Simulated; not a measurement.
# TiH: convergence with n extra bands

Input of the first run (n extra bands 1); the others differ in this setting and in those tied to it:

The input input.yaml:

```yaml
crystal:
  lattice:
    - [2.9474928546, 0.0, 0.0]
    - [0.0, 2.9474928546, 0.0]
    - [0.0, 0.0, 4.56814048]
  atoms:
    - { symbol: Ti, position: [-0.004756, 0.499617, -0.002687] }
    - { symbol: Ti, position: [0.486899, 0.013253, 0.486972] }
    - { symbol: H, position: [0.006041, -0.001661, 0.76255] }
    - { symbol: H, position: [-0.020875, -0.006642, 0.249286] }
hamiltonian:
  xc: r2scan
  pseudopotentials: { kind: nc }
kpoints:
  mp_grid: { grid: [7, 7, 4] }
scf:
  occupations: { method: cold, width: 0.05 }
  n_extra_bands: 1
output:
  forces: true
  stress: true
  eigenvalues: true
```

Potentials or basis: NC.

Command:

```console
$ dft run input.yaml --threads 2 --pin off --max-ram 5632MiB --backend cpu --events-out ev --progress --plain --runs-dir out
```

The cell isn't the ideal one: atoms moved at random, drawn with an rms of 0.05 Å.

The cell comes from a database or a generator and needn't be the stable form of this composition.

Hardware: 2 threads of Arm Neoverse V2 (shared host).

| n extra bands | energy less the tightest run, at zero smearing (meV/atom) | SCF cycles | CPU time (s) | peak memory (GiB) |
| --- | --- | --- | --- | --- |
| 1 | 0.00 | 10 | 64 | 0.63 |
| 2 | 0.00 | 9 | 52 | 0.63 |
| 4 | 0.00 | 9 | 55 | 0.64 |
| 8 | 0.00 | 10 | 59 | 0.67 |
| 16 | 0.00 | 10 | 72 | 0.72 |
| 32 | 0.00 | 10 | 100 | 0.81 |

Against the tightest run, the energy stays within 1 meV/atom from 1 on. The tightest run that finished is the yardstick and may itself not be fully converged.
